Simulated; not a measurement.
GaAs:

```
As Ga
1.0
     3.99359    0.00000    0.00000
    -1.99680    3.45855    0.00000
     0.00000    0.00000    6.58611
As Ga
2 2
Direct
  0.65686 0.31788 0.86834
  0.34522 0.66991 0.39738
  0.65138 0.35653 0.50101
  0.30941 0.68968 0.00717
```

The cell comes from a database or a generator and needn't be the stable form of this composition.

The cell isn't the ideal one: atoms moved at random.

* Program: an electronic-structure code
* Task: relaxation of cell and atoms
* Functional: PBEsol
* Dispersion: D3(BJ)+ATM
* Potentials or basis: all-electron LAPW, scalar-relativistic
* Basis error allowed: 0.0005 eV/atom
* k mesh: 8 × 8 × 4
* Occupations: fermi-dirac, width 0.05 eV
* Spin: collinear spin, antiferromagnetic start
* Starting moments: [0.5, -0.5, 0.0, 0.0] μB

At the start: volume 22.74 Å³/atom.

**Question.** How do energy, volume and symmetry change on relaxing?

**Answer.** Over 5 steps the energy falls by 109.0 meV/atom and the volume is 22.05 Å³/atom (-3.0 %); space group P6_3mc (No. 186, to 0.05 Å); moment 0.00 μB per cell.

Step by step:
```
step  energy change (eV)  largest force (eV/Å)  volume (Å³)
   1              0.0000                2.6825        90.97
   2             -0.3914                0.6558        86.91
   3             -0.4352                0.0213        88.16
   4             -0.4359                0.0028        88.20
   5             -0.4359                0.0028        88.20
```

Final structure:
```yaml
crystal:
  lattice:
    - [3.95050, 0.00176, 0.00008]
    - [-1.97372, 3.42245, -0.00009]
    - [0.00013, -0.00009, 6.52214]
  atoms:
    - { symbol: As, position: [0.65737, 0.34142, 0.88035] }
    - { symbol: As, position: [0.32407, 0.67557, 0.38034] }
    - { symbol: Ga, position: [0.65751, 0.34212, 0.50661] }
    - { symbol: Ga, position: [0.32393, 0.67489, 0.00661] }
```

Caveat: the starting moments weren't kept.

Time and hardware: the run behind this (4 atoms in its input) needed 16 min (wall time) on 2 threads of Intel Xeon 6975P-C (Granite Rapids), with a peak memory of 2.6 GiB. The command was `dft run input.yaml --threads 2 --pin off --max-ram 5120MiB --backend cpu --events-out ev --progress --plain --runs-dir out`. The host was shared, so the time is rough. The program was a development build.
